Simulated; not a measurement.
## Ta on a mismatched substrate

Level of theory: DFT PBEsol, scalar-relativistic, plane waves, PAW. Settings: 420 eV cutoff, 16×16×16 k-mesh, Gaussian smearing of 0.10 eV, no spin polarisation.

Reference structure (relaxed):

```
Ta
1.0
     3.28048    0.00000    0.00000
     0.00000    3.28048    0.00000
     0.00000    0.00000    3.28048
Ta
2
Direct
  0.00000 0.00000 0.00000
  0.50000 0.50000 0.50000
```

The a-b plane is strained alike in both directions, as on a substrate, while c and the atoms relax within the symmetry that the strain leaves. Stress is positive in compression; energies are free energies at the smearing used, per atom. In a metal the modulus and the response of c depend on the k mesh and the smearing, and in simple metals such as Al they can be off by tens of per cent.

Spin–orbit coupling is left out, which can shift energies with elements as heavy as these.

| strain (%) | c (Å) | σ in plane (GPa) | ΔE (meV/atom) |
| --- | --- | --- | --- |
| -6.0 | 3.5695 | 16.63 | 111.90 |
| -4.0 | 3.4551 | 11.30 | 48.77 |
| -2.0 | 3.3635 | 5.46 | 11.72 |
| +0.0 | 3.2805 | 0.20 | 0.00 |
| +2.0 | 3.2065 | -4.54 | 10.06 |
| +4.0 | 3.1168 | -6.95 | 36.44 |
| +6.0 | 3.0369 | -8.94 | 69.71 |

Q: Get the biaxial modulus twice, from the stresses and from the energies of the innermost pair.

A: From stress: M = −Δσ/Δε = (5.46 − (-4.54)) / 0.040 = 250 GPa. Two in-plane directions each store σε/2, so the energy density is Mε²: M = (mean ΔE)/(V ε²) = 10.89 meV / (17.652 Å³ × 0.020²) × 0.16022 GPa Å³/meV = 247 GPa. The two agree.

Q: How well does Mε², with M from the stresses, predict the outermost points?

A: 99.1 meV predicted against 111.9 computed at -6.0 %; 99.1 meV predicted against 69.7 computed at +6.0 %. Compression costs more than stretching, the usual sign of bonds that stiffen as they shorten.

Q: How does c respond, and up to what thickness can a film with 1 % or 2 % misfit stay coherent on a thick substrate?

A: c answers with ε_c = −1.20 ε. In an isotropic solid that ratio is 2ν/(1 − ν), so ν = r/(2 + r) = 0.37. A film of thickness h stores Mε²h per area, 25.0 mJ/m² per nm at 1 %. The Matthews–Blakeslee balance for pure edge misfit dislocations, h = b/(8πf(1 + ν)) × (ln(h/b) + 1), with b taken as the in-plane vector a = 3.28 Å, solved by iteration, gives 3.1 nm at f = 1 % and 1.0 nm at 2 %. This is an isotropic estimate in which the moduli cancel; the real Burgers vector, glide system, anisotropy and slow kinetics can shift it by a factor of a few, mostly upward.

The asymmetry between compression and tension comes more from softening under tension than from stiffening under compression. On the compressive side the stress stays close to linear, whereas beyond +2.0 % it rises much more slowly, reaching only -8.94 GPa at +6.0 %. Because c relaxes against the in-plane strain, the deformation is largely a tetragonal shear along the Bain path. The nearest-neighbour bonds along the body diagonals mostly rotate, while the second-neighbour distances change strongly. Resistance to such a shear in a group 5 bcc metal comes largely from the partly filled d band, whose filling favours bcc over close-packed structures. The softening therefore probably reflects both weaker d overlap in the stretched plane and a redistribution of d states near the Fermi level, though the energies and stresses alone cannot separate the two. The harmonic modulus is thus suited to small misfits, but overestimates the stored energy under large tension. The smooth energy curve doesn't establish that the strained lattices are stable against shear or phonon modes that break the imposed symmetry.

Wall time of the runs with 2 atoms in the input, where recorded: PBEsol single point, 3 s; PBEsol cell relaxation (6 runs), 44 to 81 s each. They ran on one thread of Intel Xeon Platinum 8488C (Sapphire Rapids). Launch command: `dft run input.yaml --threads 1 --pin off --max-ram 2560MiB --backend cpu --events-out ev --progress --plain --runs-dir out`. This isn't a like-for-like benchmark. The hosts were shared, and the program was a development build.
